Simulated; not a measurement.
How AlGaN$_{2}$ stores the work of compression

Method: DFT PBE, scalar-relativistic, plane waves, PAW. (420 eV cutoff, 8×8×6 k-mesh, Gaussian smearing of 0.02 eV, no spin polarisation)

The relaxed crystal:

```xyz
4
Lattice="3.1683 0.0000 0.0000 0.0000 3.1683 0.0000 0.0000 0.0000 4.4631" Properties=species:S:1:pos:R:3 pbc="T T T"
Al    1.5841    1.5841    2.2316
Ga    0.0000    0.0000    0.0000
N     1.5841    0.0000    3.2950
N     0.0000    1.5841    1.1681
```

Cell and atoms were relaxed at each target pressure within the start's symmetry (P-4m2), at zero temperature; other phases can be more stable under pressure. H = E + PV with P the target; E is the free energy at the smearing used, whose derivative the pressure is, per atom and counted from zero pressure.

```
P (GPa) V (Å³/atom) E − E0 (meV) H − H0 (meV)
      0       11.200           0.0           0.0
      2       11.078           0.7         139.0
      5       10.912           4.4         345.0
     10       10.658          16.3         681.6
     20       10.229          56.2        1333.0
     40        9.561         179.1        2566.1
```

**Question.** Thermodynamics gives dH/dP = V along a relaxed path. Integrate V over P by the trapezoid rule and compare with the computed enthalpies.

**Answer.** With 1 eV/Å³ = 160.22 GPa, each step adds the mean volume times ΔP / 160.22:
```
P (GPa)  ∫V dP (meV) H − H0 (meV) difference (meV)
      2        139.1         139.0               0.0
      5        344.9         345.0               0.0
     10        681.5         681.6               0.0
     20       1333.3        1333.0               0.3
     40       2568.5        2566.1               2.4
```

V(P) curves upward, so the trapezoid rule runs high; integrating a smooth curve through the same points puts that excess at about 2.6 meV at 40 GPa, against the 2.4 meV found.

**Question.** At 40 GPa, how much of the enthalpy change is stored energy and how much is the PV term?

**Answer.** E rises by 179 meV/atom and PV is 40 × 9.561 / 160.22 = 2387 meV/atom, so PV makes 93 % of ΔH. So between rival structures at high pressure a small difference in volume can outweigh the difference in energy: 1 % of this volume is worth 23.9 meV/atom at this pressure.

**Question.** What bulk modulus do the lowest pressures give?

**Answer.** From the pressures that the runs reached, -2.03 GPa (11.329 Å³) and 2.05 GPa (11.078 Å³), B = −ΔP/Δln V = 4.08 / 0.0223 = 183 GPa, a mean over that range.

**Question.** The gap is 2.564 eV at -2.03 GPa and 2.724 eV at 2.05 GPa. What pressure coefficient and volume deformation potential follow?

**Answer.** dE_g/dP = 39.4 meV/GPa, and a_V = dE_g/d ln V = −B dE_g/dP = -7.18 eV. A gap that opens under pressure, with a_V of several eV below zero, is what an s-like antibonding conduction edge gives, since compression pushes it up. If the edges move to other points of the zone within the range, this is a mean of two slopes. Gaps are Kohn–Sham gaps over the whole zone.

Run times: 13 of the runs behind this (inputs of 4 atoms) took 10 to 32 s of wall time each (median 16 s), on one thread of Arm Neoverse V1 or Arm Neoverse V2. Among them: PBE cell relaxation, 29 s. Launch command: `dft run input.yaml --threads 1 --pin off --max-ram 2560MiB --backend cpu --events-out ev --progress --plain --runs-dir out`. The hosts were shared, and the program was a development build.
